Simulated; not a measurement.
SiO2:

```
Si O
1.0
     4.91656    0.00000    0.00000
    -2.45828    4.25786    0.00000
     0.00000    0.00000    5.43163
Si O
3 6
Direct
  0.46880 0.00000 0.66667
  0.53120 0.53120 0.00000
  0.00000 0.46880 0.33333
  0.73144 0.14454 0.45218
  0.85546 0.58690 0.11885
  0.41310 0.26856 0.78551
  0.26856 0.41310 0.21449
  0.58690 0.85546 0.88115
  0.14454 0.73144 0.54782
```

The cell comes from a database or a generator and needn't be the stable form of this composition.

Base run:

- Program: an electronic-structure code
- Functional: PBE0
- Potentials or basis: built-in PAW
- Cutoff: 420 eV (not typed: the program's choice for these potentials)
- k mesh: 4 × 4 × 4
- Occupations: fermi-dirac, width 0.05 eV
- Spin: no spin polarisation

Its results: band gap on the k mesh 8.58 eV, indirect (least direct gap 8.87 eV); pressure 0.1 GPa; largest force 0.067 eV/Å.

Q: The run is repeated on the same cell with these changes: functional from PBE0 to HSE06. What comes out?

A: Band gap on the k mesh 7.81 eV, indirect (least direct gap 8.10 eV); pressure 0.2 GPa; largest force 0.061 eV/Å.

Caveats: the PAW data sets come from PBE, with cores solved anew for the run's functional, which leaves a small shift of forces and pressure; the thresholds are loose for stress.

A k mesh can miss the band edges.

Wall-clock times with 9 atoms in the input: HSE06 single point, 13 s; PBE0 single point, 16 s. They ran on one NVIDIA H100 GPU, with 2 threads of AMD EPYC 7R13 (Zen 3). The times give a sense of scale, and aren't a controlled comparison. The hosts were shared with other jobs. The program was a development build.
